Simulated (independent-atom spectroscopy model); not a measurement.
Electron backscattering and penetration of RbFeS₂

Material: RbFeS₂, density 3.201 g/cm³ (from a cell in the Crystallography Open Database). Monte Carlo simulation with 6000 electron tracks, free-atom Dirac elastic cross sections and the Joy-Luo stopping power; no straggling, secondaries or channelling.

Beam tilt 0° from the normal.

```
beam (keV)  backscatter coefficient  mean exit energy / beam energy  depth holding 99 % of tracks (nm)  median deposition depth (nm)  radius holding 90 % of exits (nm)
        15                     0.28                            0.68                               1700                           570                               1000
        20                     0.28                            0.68                               2800                           910                               1600
        30                     0.27                            0.67                               5500                          1800                               3300
```

Run: 2.3 s of CPU time on 1 thread of Intel(R) Xeon(R) Processor @ 2.60GHz (shared host), peak memory 0.87 GiB.
